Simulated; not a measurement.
## CuPd (Skaergaardite): the effect of functional

CuPd (Skaergaardite):

```
CELL_PARAMETERS angstrom
3.04660 0.00000 0.00000
0.00000 3.04660 0.00000
0.00000 0.00000 3.04660
ATOMIC_POSITIONS crystal
Pd 0.50000 0.50000 0.50000
Cu 0.00000 0.00000 0.00000
```

The cell isn't the ideal one: volume scaled by 1.06.

Alike in all runs:

| Property | Result |
| --- | --- |
| Program | unnamed code |
| Task | single point |
| Potentials or basis | all-electron LAPW, scalar-relativistic |
| Cutoff | 283 eV (chosen from the basis error) |
| Basis error allowed | 0.001 eV/atom |
| k mesh | 9 × 9 × 9 |
| Occupations | fermi-dirac, width 0.05 eV |
| Spin | no spin polarisation |

| functional | pressure (GPa) |
| --- | --- |
| LDA | -17.8 |
| PBEsol | -12.5 |
| r2SCAN | ? |

Task: What does the run with functional r2SCAN give?

Result: Pressure -9.5 GPa.

Time and hardware: 3 timed runs behind this (inputs of 2 atoms) needed 7.1 to 9.6 s of wall time each, on one thread of Intel Xeon 6975P-C (Granite Rapids). The hosts were shared, so the times are rough. The program was a development build.
